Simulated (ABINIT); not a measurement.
The system is YZn.

```
Y Zn
1.0
     3.56000    0.00000    0.00000
     0.00000    3.56000    0.00000
     0.00000    0.00000    3.56000
Y Zn
1 1
Direct
  0.00000 0.00000 0.00000
  0.50000 0.50000 0.50000
```

```yaml
Program: ABINIT 10.8.3 (patched build)
Task: single point
Functional: PBE
Potentials_or_basis: JTH PAW PBE v2.0
Cutoff: 599 eV
k_mesh: 8 × 8 × 8
Occupations: fermi-dirac, width 0.05 eV
Spin: no spin polarisation
```

On this cell: pressure 0.9 GPa; largest force zero by symmetry; band gap on the k mesh none (metal or under the smearing width).

The same run follows on a disturbed copy (atoms moved at random, drawn with an rms of 0.05 Å):

```xyz
2
Lattice="3.5600 0.0000 0.0000 0.0000 3.5600 0.0000 0.0000 0.0000 3.5600" Properties=species:S:1:pos:R:3 pbc="T T T"
Y     0.0047   -0.0343   -0.0232
Zn    1.7289    1.7631    1.7665
```

Task: What changes?

Result: The energy (extrapolated to zero smearing) moves by +2.5 meV/atom; pressure 0.9 GPa; largest force 0.168 eV/Å; band gap on the k mesh none (metal or under the smearing width).

Forces on the atoms (eV/Å):
```
Y   -0.158  0.049  0.027
Zn   0.158 -0.049 -0.027
```

Run times: of two timed runs behind this (PBE single point; inputs of 2 atoms), the shorter needed 25 s of wall time and the longer 4.6 min, on one thread of Arm Neoverse V2. Launch command: `abinit run.abi > log 2>&1`. The hosts were shared with other jobs.
